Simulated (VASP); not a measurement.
AlAs under changes of volume

One of the cells (23.128 Å³/atom); the others are scaled copies at fixed shape and fractional positions:

```
CELL_PARAMETERS angstrom
0.00000 2.84914 2.84914
2.84914 0.00000 2.84914
2.84914 2.84914 0.00000
ATOMIC_POSITIONS crystal
As 0.75000 0.75000 0.75000
Al 0.00000 0.00000 0.00000
```

| Item | Value |
| --- | --- |
| Program | VASP 6.6.1 |
| Functional | PBE |
| Potentials or basis | VASP PAW PBE potentials, release 64 (As, Al) |
| Cutoff | 520 eV |
| k mesh | 8 × 8 × 8 |
| Occupations | fermi-dirac, width 0.05 eV |
| Spin | no spin polarisation |

```tsv
volume (Å³/atom)	energy over the lowest point (meV/atom)	pressure (GPa)	gap on the mesh (eV)
21.314	53.23	8.3	1.32
21.768	32.62	6.3	1.36
22.221	17.49	4.4	1.40
23.128	1.64	1.3	1.47
23.582	0.00	-0.1	1.50
24.035	?	?	?
```

Problem. What does the run at 24.035 Å³/atom give?

Solution. Energy over the lowest point 2.00 meV/atom; pressure -1.3 GPa; gap on the mesh 1.53 eV.

Worked out: A Birch-Murnaghan fit of order 3 (a polynomial in V^(-2/3)) to the other rows has its minimum at 23.55 Å³/atom with B0 = V·E''(V) = 68 GPa and B' = 4.1. It gives 2.05 meV/atom at 24.035 Å³/atom, against the run's 2.00, and -dE/dV = -1.3 GPa, against -1.3. A straight line through the other rows of the gap, of slope 1.79 eV per unit of ln V, extrapolates to 1.54 eV, against the run's 1.53.

Energies are extrapolated to zero smearing.

A mesh can miss the band edges. Spin-orbit coupling on As is left out.

Run times: 6 timed runs behind this (PBE equation of state; inputs of 2 atoms) needed 14 to 18 s of wall time each (median 14 s), on one MPI rank of Intel Xeon Platinum 8488C (Sapphire Rapids). Launch command: `mpirun -np 1 vasp_std > vasp.out`. The hosts were shared, so the times are rough.
